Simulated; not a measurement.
Crystal: InTe.

```
Te In
1.0
     0.00000    3.08000    3.08000
     3.08000    0.00000    3.08000
     3.08000    3.08000    0.00000
Te In
1 1
Direct
  0.50000 0.50000 0.50000
  0.00000 0.00000 0.00000
```

```yaml
Program: an electronic-structure code
Task: relaxation of cell and atoms
Functional: RPBE
Potentials_or_basis: built-in PAW
Cutoff: "420 eV (not typed: the program's choice for these potentials)"
k_mesh: 8 × 8 × 8
Occupations: fermi-dirac, width 0.05 eV
Spin: no spin polarisation
```

At the start: volume 29.22 Å³/atom.

Question: How do energy, volume and symmetry change on relaxing?

Answer: It ends after 5 steps and the volume is 32.47 Å³/atom (+11.1 %); space group Fm-3m (No. 225, to 0.05 Å).

Step by step:
```
step  energy change (eV)  largest force (eV/Å)  volume (Å³)
   1              0.0000                0.0000        58.44
   2             -0.0792                0.0000        66.56
   3             -0.0834                0.0000        65.24
   4             -0.0836                0.0000        64.94
   5             -0.0850                0.0000        64.94
```

Final structure:
```xyz
2
Lattice="0.0000 3.1903 3.1903 3.1903 0.0000 3.1903 3.1903 3.1903 0.0000" Properties=species:S:1:pos:R:3 pbc="T T T"
Te    3.1903    3.1903    3.1903
In    0.0000    0.0000    0.0000
```

Caveat: the plane-wave basis is chosen anew once the cell has moved, so the energies of steps on either side of that aren't comparable; the volume moved by +11 % from the deposited cell, more than functionals usually miss; the PAW data sets come from PBE, with cores solved anew for the run's functional, which leaves a small shift of forces and pressure.

Cost: the RPBE cell relaxation behind this (2 atoms in its input) took 2.5 s of wall time on 2 threads of Intel Xeon 6975P-C (Granite Rapids), with a peak memory of 0.43 GiB. The command was `dft run input.yaml --threads 2 --pin off --max-ram 5632MiB --backend cpu --events-out ev --progress --plain --runs-dir out`. The host was shared with other jobs. The program was a development build.
